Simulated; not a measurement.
This Al3Cu2 structure is the end of a relaxation. The cell was found from a structure generator's guess, not taken from experiment.

Theory: DFT PBE, scalar-relativistic, plane waves, PAW. Cutoff 420 eV, Γ-centred mesh, Gaussian smearing, no spin polarisation.

```
CELL_PARAMETERS angstrom
4.65277 0.00000 0.00000
0.00000 4.65277 0.00000
0.00000 0.00000 4.72405
ATOMIC_POSITIONS crystal
Al 0.50000 0.50000 0.00000
Al 0.00000 0.50000 0.50000
Al 0.50000 0.00000 0.50000
Cu 0.00000 0.50000 0.00000
Cu 0.50000 0.00000 0.00000
```

Formation energies are uncorrected and refer to the elements' standard structures at the same level.

Problem. What space group does it have?

Solution. P4/mmm (No. 123). Conventional cell: a = 4.653 Å, c = 4.724 Å. Al on a site of symmetry 4/mmm has 4 Cu at 2.33 Å; around Al on a site of symmetry mmm lie 2 Cu at 2.36 Å; Cu has 4 Al at 2.33–2.36 Å.

Problem. What is its formation energy per atom?

Solution. +0.45 eV/atom. A positive value: parting into the elements would lower its energy.

Problem. Is it a metal?

Solution. Yes, bands cross the Fermi level on the 8×8×8 mesh.

The last run used an 8×8×8 mesh for its 5-atom cell and Gaussian smearing of 0.10 eV. Symmetry constrained the relaxation, so the result can be a saddle point. Another cell of Al3Cu2 relaxed alike, in P-3m1 (a Materials Project cell), lies 0.62 eV/atom lower, so this cell isn't the stable form at this level.

Wall time of the runs with 5 atoms in the input, where recorded: PBE single point, 2.1 s; PBE cell relaxation (3 runs), 27 to 58 s each. They ran on one thread of Intel Xeon Platinum 8488C (Sapphire Rapids). Launch command: `dft run input.yaml --threads 1 --pin off --max-ram 2560MiB --backend cpu --events-out ev --progress --plain --runs-dir out`. Each time covers all that its run computed. The hosts were shared, so the times are rough. The program was a development build.
